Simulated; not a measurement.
Level of theory: DFT PBE, scalar-relativistic, plane waves, PAW. Settings: cutoff 420 eV, Γ-centred meshes spaced at most about 0.3 Å⁻¹, and about 0.25 Å⁻¹ or finer for metals (2π included), Gaussian smearing. No spin polarisation.

All energies are static (0 K, no zero-point motion).

Two relaxed structures of SiP2:

A. Space group P-42_1m (No. 113), tetragonal, a = 4.874 Å, c = 5.486 Å. Si has 4 P at 2.28 Å; around P lie 1 P at 2.23 Å and 2 Si at 2.28 Å.

B. Space group Pa-3 (No. 205), cubic, a = 5.743 Å. Si has 6 P at 2.41 Å; P is surrounded by 1 P at 2.17 Å and 3 Si at 2.41 Å.

Question: Which form is favoured at zero pressure, and by what margin per atom?

Answer: B is lower, by 20 meV/atom. A has space group P-42_1m (No. 113), 21.7 Å³/atom and a gap of 1.43 eV on its mesh; B has the pyrite type, space group Pa-3 (No. 205), 15.8 Å³/atom and no gap. Counting P atoms around Si (those within 1.25 times the shortest such distance or 1.15 times the sum of covalent radii), A has Si 4 and B has Si 6. A and B both hold P–P pairs. Origin: A, invented; B, reached from a cell as deposited in COD, among other starts. Shaken at random and relaxed again, B came back. The lowest form computed isn't among them: it has space group Pbam (No. 55), 23.8 Å³/atom, is reached from a Materials Project cell and lies 10 meV/atom below the best shown. Checks on B: no imaginary mode at Γ (other wave vectors untested).

For metals, differences of a few meV/atom aren't resolved. Weakly bound directions are ill-defined at this level, which has no dispersion term (P-42_1m), and this can change margins and order among such cells. Kohn–Sham gaps at this level usually fall short of measured ones. Cells without such a test can be saddle points. Some structure types and database cells were kept out of the candidates from the start, so a known form may be missing.

The pyrite form is favoured over the tetragonal one, but it is not the ground state, since the Pbam cell lies lower still. This fits the known chemistry of SiP2, whose pyrite form is a high-pressure product. The small margin between A and B suggests a near balance: B has more Si–P contacts, but each is longer and probably weaker.

In A, four-bonded Si and three-bonded P, each P keeping a lone pair, satisfy the octet rule and account for the gap. In B, the P lone pairs are drawn into bonding with six-coordinate Si, which has too few valence s and p orbitals for six ordinary two-electron bonds. The bonding is therefore delocalised, and with little electronegativity difference to separate the bands, their overlap plausibly closes the gap. The shorter P–P bond in B may reflect some loss of charge from P–P antibonding states.

B is also much the densest of the three, so compression should favour it over both A and the Pbam form, though no transition pressure follows from these energies alone.
